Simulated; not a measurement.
# LiVO2 (R-3m): zero-pressure volume and bulk modulus with PBE + D3(BJ)-ATM

One table from this session's results is given with a row withheld; the runs are named, their logs left out.

Method: DFT PBE + D3(BJ)-ATM with U = 3.2 eV on V 3d, scalar-relativistic, plane waves, PAW.

2 further runs of the same task are left out: 2 set aside as unsound or not needed. Runs told in other sessions of the task aren't counted.

### Starting point

Symmetry: R-3m, No. 166, trigonal system. The conventional cell has a = 2.909 Å, b = 2.909 Å, c = 14.053 Å, α = 90.00°, β = 90.00°, γ = 120.00°. Li (site symmetry -3m) has 6 O at 2.08 Å in its first shell of neighbours. V (site symmetry -3m) has 6 O at 2.02 Å in its first shell of neighbours. O (site symmetry 3m) is surrounded by 3 V at 2.02 Å and 3 Li at 2.08 Å.

Structure file:

```
CELL_PARAMETERS angstrom
1.45456 0.83979 4.68434
-1.45456 0.83979 4.68434
0.00000 -1.67958 4.68434
ATOMIC_POSITIONS crystal
Li 0.00000 0.00000 0.00000
V 0.50000 0.50000 0.50000
O 0.24624 0.24624 0.24624
O 0.75376 0.75376 0.75376
```

An earlier run on this cell at PBE+U (U_eff = 3.2 eV on V 3d) gave 12.58 GPa at 8.583 Å³/atom (10×10×10 mesh), mesh gap 1.88 eV, spin moments in the atoms' spheres V 1.54 μB. The cell is compressed at this level.

The first run:

The input, input.yaml:

```yaml
crystal:
  lattice:
    - [1.4545589496, 0.8397900011, 4.6843394345]
    - [-1.4545589496, 0.8397900011, 4.6843394345]
    - [0.0, -1.6795800022, 4.6843394345]
  atoms:
    - { symbol: Li, position: [0.0, 0.0, 0.0] }
    - { symbol: V, position: [0.5, 0.5, 0.5], spin: 1.69 }
    - { symbol: O, position: [0.2462385345, 0.2462385345, 0.2462385345] }
    - { symbol: O, position: [0.7537614655, 0.7537614655, 0.7537614655] }
basis:
  ecutwfc: 420
  ecutrho_ratio: 4
kpoints:
  mp_grid: { grid: [10, 10, 10] }
hamiltonian:
  xc: pbe
  dispersion: d3bjatm
  hubbard: { sites: [{ species: V, l: d, u_eff: 3.25 }] }
scf:
  occupations: { method: gaussian, width: 0.05 }
  lower_state_search: "off"
output:
  forces: true
  stress: true
  eigenvalues: true
  populations: true
magnetization:
  spin_polarized: true
relax:
  f_tol: 0.02
  max_steps: 40
  cell: { stress_tol: 0.2, fix: [volume] }
checkpoint:
  read: start.run
  write: ck
  compress: false
  write_wavefunctions: false
  write_every: 100000
```

start.run holds the state of a PBE+U run on this cell.

Launch:

```
$ dft run input.yaml --threads 4 --pin off --max-ram 8192MiB --backend cpu --events-out ev --progress --plain --runs-dir out
```

Steps of the session up to this table: At the given cell; Stepping to 9.039 Å³/atom; Stepping to 9.073 Å³/atom; Volume × 0.98 of the new zero; Volume × 1.02 of the new zero; Volume × 0.96 of the new zero; Volume × 1.04 of the new zero.

One table of the session follows, with a row left open; its other results are not shown here.

It belongs to the step «Energy and pressure against volume». 

```
volume (Å³/atom)  energy (meV/atom)  pressure (GPa)
           8.710               6.12            5.64
           8.891               1.48            2.67
           9.073               0.00           -0.01
           9.254                  ?               ?
           9.436               5.35           -4.56
```

**Question.** Estimate the row for volume (Å³/atom) = 9.254.

Worked estimate for «energy (meV/atom)». A straight line through the neighbours (9.073, 0.00) and (9.436, 5.35) gives 0.00 + (5.35 − 0.00) × (9.254 − 9.073) / (9.436 − 9.073) = 2.67; a parabola fitted to 3 rows on both sides gives 1.29.

**Answer.** energy (meV/atom): 1.39; pressure (GPa): -2.41. In «energy (meV/atom)» the line misses by +1.28 and the parabola by -0.10.

Cost: 8 of the runs behind this (inputs of 4 atoms) took 5.9 to 20 s of wall time each (median 18 s), on 4 threads of Arm Neoverse V1. Of these: PBE+U fixed-volume relaxation, 20 s. The hosts were shared, and the program was a development build.
